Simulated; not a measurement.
A relaxation computed with an electronic-structure code, from input to last step.

```yaml
crystal:
  lattice:
    - [10.0, 0.0, 0.0]
    - [0.0, 9.3, 0.0]
    - [0.0, 0.0, 4.1625074783]
  atoms:
    - { symbol: Mn, position: [0.4479686565, 0.5, 0.0], spin: 4.74 }
    - { symbol: Se, position: [0.5520313435, 0.5, 0.5], spin: 0.5 }
basis:
  ecutwfc: 420
kpoints:
  mp_grid: { grid: [1, 1, 16] }
hamiltonian:
  xc: pbe
scf:
  occupations: { method: gaussian, width: 0.05 }
output:
  forces: true
  stress: true
  eigenvalues: true
  populations: true
  write_density: true
  write_potential: true
  elf: true
  volumetric_format: npy
magnetization:
  spin_polarized: true
relax:
  adjacent_minimum: "off"
  f_tol: 0.01
  max_steps: 45
  cell: { fix: [a, b, alpha, beta, gamma], stress_tol: 0.03 }
```

```bash
dft run input.yaml --threads 2 --pin off --max-ram 5120MiB --backend cpu --events-out ev --progress --plain --runs-dir out
```

Method: DFT PBE, scalar-relativistic, plane waves, PAW.

Of 5 frames 5 are shown, positions in Å and forces in eV/Å; the SCF threshold varies from step to step. Steps run on the plane waves of an earlier cell, with a Pulay correction in the pressure. The basis is chosen afresh for the last frame, the zero of the energies, and can be on the way; energy and pressure step there, also at an unchanged geometry.

```xyz
2
Lattice="10.0000 0.0000 0.0000 0.0000 9.3000 0.0000 0.0000 0.0000 4.1625" Properties=species:S:1:pos:R:3:forces:R:3 pbc="T T T" step=1 free_energy_over_end_meV_per_atom=27.19 pressure_GPa=0.19
Mn    4.4797    4.6500    0.0000    0.0680    0.0000    0.0000
Se    5.5203    4.6500    2.0813   -0.0680    0.0000    0.0000
2
Lattice="10.0000 0.0000 0.0000 0.0000 9.3000 0.0000 0.0000 0.0000 4.2398" Properties=species:S:1:pos:R:3:forces:R:3 pbc="T T T" step=2 free_energy_over_end_meV_per_atom=13.95 pressure_GPa=0.10
Mn    4.5103    4.6500    0.0000    0.1110    0.0000    0.0000
Se    5.4897    4.6500    2.1199   -0.1110    0.0000    0.0000
2
Lattice="10.0000 0.0000 0.0000 0.0000 9.3000 0.0000 0.0000 0.0000 4.4391" Properties=species:S:1:pos:R:3:forces:R:3 pbc="T T T" step=3 free_energy_over_end_meV_per_atom=1.06 pressure_GPa=-0.02
Mn    4.6327    4.6500    0.0000   -0.0270    0.0000    0.0000
Se    5.3673    4.6500    2.2195    0.0270    0.0000    0.0000
2
Lattice="10.0000 0.0000 0.0000 0.0000 9.3000 0.0000 0.0000 0.0000 4.4017" Properties=species:S:1:pos:R:3:forces:R:3 pbc="T T T" step=4 free_energy_over_end_meV_per_atom=0.33 pressure_GPa=0.01
Mn    4.6090    4.6500    0.0000   -0.0080    0.0000    0.0000
Se    5.3910    4.6500    2.2009    0.0080    0.0000    0.0000
2
Lattice="10.0000 0.0000 0.0000 0.0000 9.3000 0.0000 0.0000 0.0000 4.4017" Properties=species:S:1:pos:R:3:forces:R:3 pbc="T T T" step=5 free_energy_over_end_meV_per_atom=0.00 pressure_GPa=0.01
Mn    4.6090    4.6500    0.0000   -0.0080    0.0000    0.0000
Se    5.3910    4.6500    2.2009    0.0080    0.0000    0.0000
```

It took 50 s on 2 threads of Intel(R) Xeon(R) Platinum 8259CL CPU @ 2.50GHz (Skylake/Cascade Lake), on a shared host, peak memory 0.72 GiB.

The cell holds one magnetic atom, so it can only be ferromagnetic; an antiferromagnetic order may lie lower.